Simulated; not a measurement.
# Spin–orbit splittings in TlF

```
Tl F
1.0
    -1.88550    1.88550    3.05750
     1.88550   -1.88550    3.05750
     1.88550    1.88550   -3.05750
Tl F
1 1
Direct
  0.00000 0.00000 0.00000
  0.50000 0.50000 0.00000
```

Atoms are numbered in the order listed.

Conventional cell: a = 3.771 Å, b = 3.771 Å, c = 6.115 Å, α = 90.00°, β = 90.00°, γ = 90.00°. Tl (atom 1) has 6 F at 2.67 to 3.06 Å as nearest neighbours. Around F (atom 2) lie 6 Tl at 2.67 to 3.06 Å.

The cell comes from COD entry 1542071, which wasn't checked; take it as a given geometry.

Levels of theory: DFT, PBE, all-electron LAPW, scalar-relativistic; DFT, PBE, all-electron LAPW, Dirac equation with spin-orbit coupling.

Settings: a Γ-centred 10×10×10 k mesh, Fermi–Dirac smearing of 0.02 eV, basis error target 0.25 meV/atom, no spin polarisation.

Levels between -6 and 4 eV, each run counted from its own valence-band top. Scalar levels are listed once for both spins; with the coupling every spinor state is counted. Levels near the edges of the range can cross them.

Task: At Γ (0.000, 0.000, 0.000) the scalar-relativistic levels are -4.95, -2.83 (×2), -2.55. What are they with spin–orbit coupling?

Result: -4.93 (×2), -2.90 (×2), -2.81 (×2), -2.56 (×2).

Task: At S (0.345, 0.655, -0.345) the scalar-relativistic levels are -4.65, -3.21, -2.61, -0.68, 3.64. What are they with spin–orbit coupling?

Result: -4.64 (×2), -3.23 (×2), -2.62 (×2), -0.68 (×2), 3.28 (×2).

Task: Without the coupling the gap is 1.97 eV, direct at N (0, 0.5, 0). And with it?

Result: 1.80 eV, direct at N (0, 0.5, 0).

Of two timed runs behind this (inputs of 2 atoms), the shorter needed 27 s of wall time and the longer 2.7 min, on one thread of Intel Xeon 6975P-C (Granite Rapids), where recorded. Some hosts were shared with other jobs. The program was a development build.
